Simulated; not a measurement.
CaPd:

```
Pd Ca
1.0
     3.55182    0.00000    0.00000
     0.00000    3.55182    0.00000
     0.00000    0.00000    3.55182
Pd Ca
1 1
Direct
  0.50000 0.50000 0.50000
  0.00000 0.00000 0.00000
```

The cell comes from a database or a generator and needn't be the stable form of this composition.

The cell isn't the ideal one: volume scaled by 1.04.

| Quantity | Value |
| --- | --- |
| Program | unnamed code |
| Task | relaxation of cell and atoms |
| Functional | PBE |
| Dispersion | D4 |
| Potentials or basis | all-electron LAPW, scalar-relativistic |
| Basis error allowed | 0.001 eV/atom |
| k mesh | 8 × 8 × 8 |
| Occupations | methfessel-paxton, width 0.2 eV |
| Spin | no spin polarisation |

At the start: volume 22.40 Å³/atom.

Task: How do energy, volume and symmetry change on relaxing?

Result: Over 4 steps the energy falls by 5.3 meV/atom and the volume is 21.60 Å³/atom (-3.6 %); space group Pm-3m (No. 221, to 0.05 Å).

The path:
| step | energy change (eV) | largest force (eV/Å) | volume (Å³) |
| --- | --- | --- | --- |
| 1 | 0.0000 | 0.0000 | 44.81 |
| 2 | -0.0101 | 0.0000 | 42.81 |
| 3 | -0.0107 | 0.0000 | 43.20 |
| 4 | -0.0107 | 0.0000 | 43.20 |

Final structure:
```xyz
2
Lattice="3.5088 0.0000 0.0000 0.0000 3.5088 0.0000 0.0000 0.0000 3.5088" Properties=species:S:1:pos:R:3 pbc="T T T"
Pd    1.7544    1.7544    1.7544
Ca    0.0000    0.0000    0.0000
```

Run time: the PBE+D4 cell relaxation behind this (2 atoms in its input) needed 26 s of wall time on one thread of Arm Neoverse V1, with a peak memory of 0.3 GiB. The command was `dft run input.yaml --threads 1 --pin off --max-ram 3072MiB --backend cpu --events-out ev --progress --plain --runs-dir out`. The host was shared, and the program was a development build.
